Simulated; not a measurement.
# Calculated coordination and ¹³³Cs quadrupole coupling for Cs4PbCl6

Cell: a computed structure from the Materials Project (it need not be an observed phase), atoms as given.

Space group R-3c:H (No. 167); a = 13.2513, c = 16.7469 Å, γ = 120.00°.

```
site  Wyckoff  site symmetry       x       y       z
 Cs1       6a             32  0.0000  0.0000  0.2500
 Cs3      18e             .2  0.0395  0.7061  0.5833
  Pb       6b            -3.  0.0000  0.0000  0.5000
  Cl      36f              1  0.1631  0.1903  0.3991
```

One atom of each set is listed; the run and its k-mesh use a cell of 22 atoms with edges of 9.47, 9.47, 9.47 Å.

Level of theory: DFT, r2SCAN, plane waves and PAW, scalar-relativistic, 500 eV cutoff, Γ-centred 3×3×3 k-points, Fermi–Dirac smearing 0.02 eV.

Q(¹³³Cs) = -3.430 mb.

Question: Rank these Cs sites by |C_Q|, smallest first.
A. Cs3: 8 Cl at 3.58–3.70 Å
B. Cs1: 6 Cl at 3.44 Å

Answer: A (0.286 MHz, η = 0.15), B (0.744 MHz, η = 0.00).

An axis of threefold or higher order runs through Cs1, so V_zz lies along it and η is zero. Like point charges on the first shell alone (each adding as 1/d³) would give the same order.

Without spin–orbit coupling (the program notes it for Cs) the gradients can shift by some per cent, and by up to a factor of two, as the program warns.

Cost: the run behind this (22 atoms in its input) took 4.1 min on one thread of Arm Neoverse N1. The command was `dft run input.yaml --threads 1 --pin off --max-ram 2560MiB --backend cpu --events-out ev --progress --plain --runs-dir out`. The host was shared, and the program was a development build.
